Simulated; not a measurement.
## MgSc: what changed settings do

The reference input for the program (plane-wave DFT with PAW):

```yaml
crystal:
  lattice:
    - [3.59645124, 0.0, 0.0]
    - [0.0, 3.59645124, 0.0]
    - [0.0, 0.0, 3.59645124]
  atoms:
    - { symbol: Mg, position: [0.0, 0.0, 0.0] }
    - { symbol: Sc, position: [0.5, 0.5, 0.5] }
basis:
  ecutwfc: 420
kpoints:
  mp_grid: { grid: [4, 4, 4] }
hamiltonian:
  xc: pbe
scf:
  occupations: { method: gaussian, width: 0.1 }
output:
  forces: true
  stress: true
  eigenvalues: true
```

Command:

```bash
dft run input.yaml --threads 1 --pin off --max-ram 1331MiB --backend cpu --events-out ev --progress --plain --runs-dir out
```

The run converges in 6 SCF iterations on 10 irreducible k-points: pressure 0.37 GPa, no gap.

Settings here are deliberately varied, not converged. Each trial's input is given as a difference from the reference's; energies are extrapolated to zero smearing where there is one, and pressure is positive in compression. Charged cells sit in a uniform background, and their pressures hang on that convention.

Trial 1:

```diff
+total_charge: -2
```

The run converges in 8 SCF iterations on 10 irreducible k-points: pressure -28.06 GPa (with the neutralising background of the charged cell), no gap.

Trial 2:

```diff
 crystal:
   atoms:
-    - { symbol: Sc, position: [0.5, 0.5, 0.5] }
+    - { symbol: Sc, position: [0.5, 0.5, 0.5], spin: 16.0 }
 hamiltonian:
+  hubbard: { sites: [{ species: Sc, l: d, u_eff: 1.4 }] }
+  vdw: d3
 scf:
-  occupations: { method: gaussian, width: 0.1 }
+  occupations: { method: tetrahedron }
+  lower_state_search: "off"
+  max_iter: 100
 output:
+  populations: true
+magnetization:
+  spin_polarized: true
```

The program refuses the input:

```text
Error: YAML parse error: error: line 16 column 3: unknown field `vdw`, expected one of xc, dispersion, noncollinear_xc, pseudopotentials, hubbard, deformation_potential_offset, integrals
```

Next try, without the unknown key:

```diff
 hamiltonian:
-  vdw: d3
```

The run converges in 18 SCF iterations on 10 irreducible k-points: pressure 1.35 GPa, no gap, cell moment 0.73 μB. It warns that the printed bands weren't solved further after the SCF; that the count of filled bands differs between k-points; that the starting moments were lost; that the state wasn't tested for a lower one; that forces and stress under tetrahedra may miss the energy's slope. Under a U the state reached may not be the lowest.

Trial 3 (one atom moved):

```diff
 crystal:
   atoms:
-    - { symbol: Sc, position: [0.5, 0.5, 0.5] }
+    - { symbol: Sc, position: [0.5, 0.5, 0.639025936] }
 basis:
-  ecutwfc: 420
+  ecutwfc: "19 Ha"
 kpoints:
+  band_path: { path: [[0, 0, 0], [0.5, 0, 0], [0.5, 0.5, 0.5]], npoints: 4 }
 scf:
-  occupations: { method: gaussian, width: 0.1 }
+  occupations: { method: cold, width: 0.097 }
```

The run converges in 6 SCF iterations on 18 irreducible k-points: energy 228 meV per atom above the reference, pressure 3.39 GPa, largest force 1.740 eV/Å, no gap.

Trial 4:

```diff
+total_charge: 0.1
 basis:
-  ecutwfc: 420
+  ecutwfc: 520
 hamiltonian:
+  hubbard: { sites: [{ species: Sc, l: d, u_eff: 7.5 }] }
 scf:
+  lower_state_search: "off"
```

The run converges in 10 SCF iterations on 10 irreducible k-points: pressure 10.52 GPa (with the neutralising background of the charged cell), no gap. It warns that the count of filled bands differs between k-points.

Trial 5:

```diff
 scf:
-  occupations: { method: gaussian, width: 0.1 }
+  occupations: { method: gaussian, width: 0.61 }
```

The run converges in 6 SCF iterations on 10 irreducible k-points: energy 18.0 meV per atom below the reference (the smearing is far too wide for the extrapolation to zero width), pressure 0.51 GPa, no gap.

Trial 6:

```diff
 basis:
+  xc_grid: 3
 scf:
-  occupations: { method: gaussian, width: 0.1 }
+  occupations: { method: tetrahedron }
```

The run converges in 7 SCF iterations on 10 irreducible k-points: energy 13.0 meV per atom below the reference, pressure -0.11 GPa, no gap. It warns that the printed bands weren't solved further after the SCF; that forces and stress under tetrahedra may miss the energy's slope.

Trial 7 (volume scaled):

```diff
 crystal:
   lattice:
-    - [3.59645124, 0.0, 0.0]
-    - [0.0, 3.59645124, 0.0]
-    - [0.0, 0.0, 3.59645124]
+    - [3.6669877995, 0.0, 0.0]
+    - [0.0, 3.6669877995, 0.0]
+    - [0.0, 0.0, 3.6669877995]
 scf:
-  occupations: { method: gaussian, width: 0.1 }
+  occupations: { method: cold, width: 0.0054 }
```

The run converges in 5 SCF iterations on 10 irreducible k-points: energy 9.18 meV per atom above the reference, pressure -2.20 GPa, no gap.

Trial 8:

```diff
 scf:
-  occupations: { method: gaussian, width: 0.1 }
+  occupations: { method: fermi_dirac, width: "0.02 Ry" }
+  mixing: { beta: 0.88 }
+  algorithm: direct_min
+  max_iter: 76
 output:
+  populations: true
```

The run converges in 4 SCF iterations on 10 irreducible k-points: energy 20.6 meV per atom below the reference (the smearing is far too wide for the extrapolation to zero width), pressure 0.67 GPa, no gap.

Wall time of the runs with 2 atoms in the input, where recorded: PBE single point (7 runs), 1.4 to 4.3 s each; PBE+U single point (2 runs), 2.9 to 6.8 s each. They ran on one thread (processor not recorded). The times give a sense of scale, and aren't a controlled comparison. The program was a development build.
